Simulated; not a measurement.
**SnO2: the effect of functional**

The system is SnO2.

```xyz
3
Lattice="0.0000 2.5912 2.5912 2.5912 0.0000 2.5912 2.5912 2.5912 0.0000" Properties=species:S:1:pos:R:3 pbc="T T T"
Sn    0.0000    0.0000    0.0000
O     3.8868    3.8868    3.8868
O     1.2956    1.2956    1.2956
```

Measurements of this composition are mostly on another form, of space group No. 136.

The cell isn't the ideal one: volume scaled by 1.02.

Alike in all runs:

```yaml
Program: an electronic-structure code
Task: single point
Potentials_or_basis: all-electron LAPW, scalar-relativistic
Cutoff: 313 eV (chosen from the basis error)
Basis_error_allowed: 0.002 eV/atom
k_mesh: 9 × 9 × 9
Occupations: fermi-dirac, width 0.05 eV
Spin: no spin polarisation
```

```tsv
functional	gap on the mesh (eV)	pressure (GPa)
LDA	none	-15.3
PBEsol	?	?
r2SCAN	0.24	-13.0
```

**Question.** What does the run with functional PBEsol give?

**Answer.** gap on the mesh none; pressure -10.4 GPa.

Caveats: spin-orbit coupling is left out, which moves the levels of the heavy elements (some runs); an odd mesh through Γ misses points on the zone boundary, where band edges often lie (some runs).

A gap of «none» marks a metal or a gap under the smearing width.

Wall-clock times with 3 atoms in the input: LDA single point, 4.5 s; r2SCAN single point, 5.3 s; PBEsol single point, 5.6 s. They ran on 2 threads of AMD EPYC 7R13 (Zen 3). The times give a sense of scale, and aren't a controlled comparison. The hosts were shared, so the times are rough. The program was a development build.
